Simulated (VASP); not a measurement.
## BaVO3 under changes of volume

One of the cells (12.885 Å³/atom); the others are scaled copies at fixed shape and fractional positions:

```xyz
5
Lattice="4.0089 0.0000 0.0000 0.0000 4.0089 0.0000 0.0000 0.0000 4.0089" Properties=species:S:1:pos:R:3 pbc="T T T"
Ba    0.0000    0.0000    0.0000
V     2.0044    2.0044    2.0044
O     2.0044    2.0044    0.0000
O     0.0000    2.0044    2.0044
O     2.0044    0.0000    2.0044
```

The cell comes from a database or a generator and needn't be the stable form of this composition.

| Quantity | Value |
| --- | --- |
| Program | VASP 6.6.1 |
| Functional | PBE |
| Potentials or basis | VASP PAW PBE potentials, release 64 (Ba_sv, V_sv, O) |
| Cutoff | 520 eV |
| k mesh | 7 × 7 × 7 |
| Occupations | fermi-dirac, width 0.05 eV |
| Spin | collinear spin, ferromagnetic start |
| Starting moments | [0.0, 2.0, 0.0, 0.0, 0.0] μB |

```tsv
volume (Å³/atom)	energy over the lowest point (meV/atom)	pressure (GPa)
11.875	15.91	9.0
12.127	4.78	4.8
12.380	0.00	1.0
12.885	6.76	-5.4
13.138	17.14	-8.1
13.391	?	?
```

Task: What does the run at 13.391 Å³/atom give?

Result: Energy over the lowest point 31.55 meV/atom; pressure -10.5 GPa.

Worked out: A Birch-Murnaghan fit of order 3 (a polynomial in V^(-2/3)) to the other rows has its minimum at 12.46 Å³/atom with B0 = V·E''(V) = 170 GPa and B' = 4.9. It gives 31.49 meV/atom at 13.391 Å³/atom, against the run's 31.55, and -dE/dV = -10.2 GPa, against -10.5.

Energies are extrapolated to zero smearing.

Cost: 6 timed runs behind this (PBE equation of state; inputs of 5 atoms) needed 52 to 75 s of wall time each (median 60 s), on one MPI rank of AMD EPYC 9R45 (Zen 5). Launch command: `mpirun -np 1 vasp_std > vasp.out`. The hosts were shared with other jobs, which can slow a run.
